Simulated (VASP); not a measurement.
Zr2P3S under changes of volume

One of the cells (17.328 Å³/atom); the others are scaled copies at fixed shape and fractional positions:

```
CELL_PARAMETERS angstrom
3.62846 0.00000 0.00000
0.00000 3.62846 0.00000
0.00000 0.00000 7.89704
ATOMIC_POSITIONS crystal
Zr 0.00000 0.00000 0.73394
Zr 0.50000 0.50000 0.26656
S 0.50000 0.50000 0.62362
P 0.00000 0.00000 0.37926
P 0.00000 0.50000 0.99831
P 0.50000 0.00000 0.99831
```

The cell comes from a database or a generator and needn't be the stable form of this composition.

- Program: VASP 6.6.1
- Functional: PBE
- Potentials or basis: VASP PAW PBE potentials, release 64 (Zr_sv, S, P)
- Cutoff: 520 eV
- k mesh: 7 × 7 × 4
- Occupations: fermi-dirac, width 0.05 eV
- Spin: no spin polarisation

```csv
volume (Å³/atom),energy over the lowest point (meV/atom),pressure (GPa),largest force (eV/Å)
15.969,23.74,8.8,0.237
16.309,8.50,5.5,0.186
16.649,0.00,2.5,0.138
17.328,0.62,-2.7,0.071
17.668,?,?,?
18.008,21.06,-6.9,0.084
```

Task: What does the run at 17.668 Å³/atom give?

Result: Energy over the lowest point 8.61 meV/atom; pressure -4.9 GPa; largest force 0.073 eV/Å.

Worked out: A Birch-Murnaghan fit of order 3 (a polynomial in V^(-2/3)) to the other rows has its minimum at 16.96 Å³/atom with B0 = V·E''(V) = 130 GPa and B' = 4.1 at fixed shape and positions, which overstates the stiffness. It gives 8.61 meV/atom at 17.668 Å³/atom, against the run's 8.61, and -dE/dV = -4.9 GPa, against -4.9.

Energies are extrapolated to zero smearing.

Cost: 6 timed runs behind this (PBE equation of state; inputs of 6 atoms) took 96 s to 2.8 min of wall time each (median 2 min), on one MPI rank of Intel Xeon Platinum 8259CL (Skylake/Cascade Lake). Launch command: `mpirun -np 1 vasp_std > vasp.out`. The hosts were shared, so the times are rough.
